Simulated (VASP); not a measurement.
MgAu:

```
Mg Au
1.0
     3.30189    0.00000    0.00000
     0.00000    3.30189    0.00000
     0.00000    0.00000    3.30189
Mg Au
1 1
Cartesian
  1.6509 1.6509 1.6509
  0.0000 0.0000 0.0000
```

The cell isn't the ideal one: cell and atoms relaxed from 1.04 times the given volume.

```yaml
Program: VASP 6.6.1
Task: relaxation of cell and atoms
Functional: PBEsol
Potentials_or_basis: VASP PAW PBE potentials, release 64 (Mg, Au)
Cutoff: 600 eV
k_mesh: 10 × 10 × 10
Occupations: fermi-dirac, width 0.05 eV
Spin: no spin polarisation
```

At the start: pressure -3.7 GPa; volume 18.00 Å³/atom.

**Question.** How do energy, volume and symmetry change on relaxing?

**Answer.** Over 3 steps the energy falls by 9.1 meV/atom and the volume is 17.24 Å³/atom (-4.2 %); space group Pm-3m (No. 221, to 0.05 Å).

Step by step:
| step | energy change (eV) | largest force (eV/Å) | pressure (GPa) | volume (Å³) |
| --- | --- | --- | --- | --- |
| 1 | 0.0000 | 0.0000 | -3.68 | 36.00 |
| 2 | -0.0150 | 0.0000 | 1.73 | 33.89 |
| 3 | -0.0182 | 0.0000 | 0.02 | 34.48 |

Final structure:
```
Mg Au
1.0
     3.25486    0.00000    0.00000
     0.00000    3.25486    0.00000
     0.00000    0.00000    3.25486
Mg Au
1 1
Cartesian
  1.6274 1.6274 1.6274
  0.0000 0.0000 0.0000
```

Caveat: the PAW data sets were made with another functional, which shifts forces and pressure a little.

Time and hardware: the PBEsol cell relaxation behind this (2 atoms in its input) took 23 s of wall time on one MPI rank of AMD EPYC 9R45 (Zen 5). The command was `mpirun -np 1 vasp_std > vasp.out`. The host was shared with other jobs.
